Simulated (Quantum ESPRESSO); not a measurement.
RbCdF3:

```
Cd Rb F
1.0
     4.42498    0.00000    0.00000
     0.00000    4.42498    0.00000
     0.00000    0.00000    4.42498
Cd Rb F
1 1 3
Direct
  0.50000 0.50000 0.50000
  0.00000 0.00000 0.00000
  0.50000 0.50000 0.00000
  0.50000 0.00000 0.50000
  0.00000 0.50000 0.50000
```

The cell comes from a database or a generator and needn't be the stable form of this composition.

| Property | Result |
| --- | --- |
| Program | Quantum ESPRESSO 7.5 |
| Task | single point |
| Functional | PBE |
| Potentials or basis | SSSP 1.3 efficiency PBE |
| Cutoff | 816 eV |
| Density cutoff | 6531 eV |
| k mesh | 6 × 6 × 6 |
| Occupations | fermi-dirac, width 0.05 eV |
| Spin | no spin polarisation |

On this cell: pressure 3.1 GPa; largest force zero by symmetry; band gap on the k mesh 3.12 eV, indirect (least direct gap 4.73 eV).

The same run follows on a disturbed copy (atoms moved at random, drawn with an rms of 0.05 Å):

```
Cd Rb F
1.0
     4.42498    0.00000    0.00000
     0.00000    4.42498    0.00000
     0.00000    0.00000    4.42498
Cd Rb F
1 1 3
Direct
  0.50962 0.50226 0.50760
  0.00212 0.00890 0.99122
  0.50021 0.50538 0.99885
  0.49760 0.99844 0.49690
  0.99510 0.51008 0.49917
```

Task: What changes?

Result: The energy moves by +6.3 meV/atom; pressure 3.3 GPa; largest force 0.728 eV/Å; band gap on the k mesh 3.13 eV, indirect (least direct gap 4.71 eV).

Forces on the atoms (eV/Å):
```
Cd  -0.596 -0.133 -0.396
Rb   0.025 -0.036  0.072
F   -0.030 -0.036  0.332
F   -0.024  0.248 -0.001
F    0.625 -0.043 -0.007
```

Stress tensor (GPa, compression positive):
```
 3.56  0.01 -0.07
 0.01  3.12 -0.01
-0.07 -0.01  3.27
```

A k mesh can miss the band edges.

Of two timed runs behind this (PBE single point; inputs of 5 atoms), the shorter needed 73 s of wall time and the longer 5.6 min, on one thread of Arm Neoverse V1. Launch command: `OMP_NUM_THREADS=1 pw.x -in pw.in > pw.out`. The hosts were shared with other jobs, which can slow a run.
